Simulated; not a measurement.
# How far is PAW off for MgRh?

```xyz
2
Lattice="3.1302 0.0000 0.0000 0.0000 3.1302 0.0000 0.0000 0.0000 3.0992" Properties=species:S:1:pos:R:3 pbc="T T T"
Mg    0.0000    0.0000    0.0000
Rh    1.5651    1.5651    1.5496
```

Atoms are numbered in the order listed.

The geometry is COD entry 1539836, unchecked; take it as a test cell. The listed cell was then made from it by scaling, straining or moving an atom.

Spin polarisation is left out, and whether a magnetic state lies lower isn't shown here.

Levels of theory: DFT, LDA, PAW with the program's default frozen-core files, scalar-relativistic; DFT, LDA, all-electron PAW with datasets made for the crystal, scalar-relativistic; DFT, LDA, all-electron LAPW, scalar-relativistic.

For PAW: a Γ-centred 13×13×13 k mesh, Fermi–Dirac smearing of 0.05 eV, cutoff 420 eV, no spin polarisation; the PAW files were made with PBE, and the program remakes their frozen cores for this functional. The crystal-made all-electron datasets (AE datasets) take a cutoff of 260 eV at this cell. LAPW targets a basis error of 0.25 meV/atom. The runs share mesh, smearing and spin set-up. Plane-wave (PAW) pressures include the program's estimate of the Pulay term.

Stress and pressure are positive in compression.

The change that made this cell: equal xx and yy strain of +1 %.

```json
{"quantity": "pressure (GPa)", "PAW": "-8.39", "AE datasets": "-8.34", "LAPW": "-8.34"}
{"quantity": "stress xx (GPa)", "PAW": "-8.65", "AE datasets": "-8.60", "LAPW": "-8.60"}
{"quantity": "stress zz (GPa)", "PAW": "-7.87", "AE datasets": "-7.82", "LAPW": "-7.83"}
```

Cost: 3 timed runs behind this (inputs of 2 atoms) took 4.6 to 31 s of wall time each, on one thread of Intel Xeon Platinum 8488C (Sapphire Rapids). Launch command: `dft run input.yaml --threads 1 --pin off --max-ram 3072MiB --backend cpu --events-out ev --progress --plain --runs-dir out`. The hosts were shared with other jobs. The program was a development build.
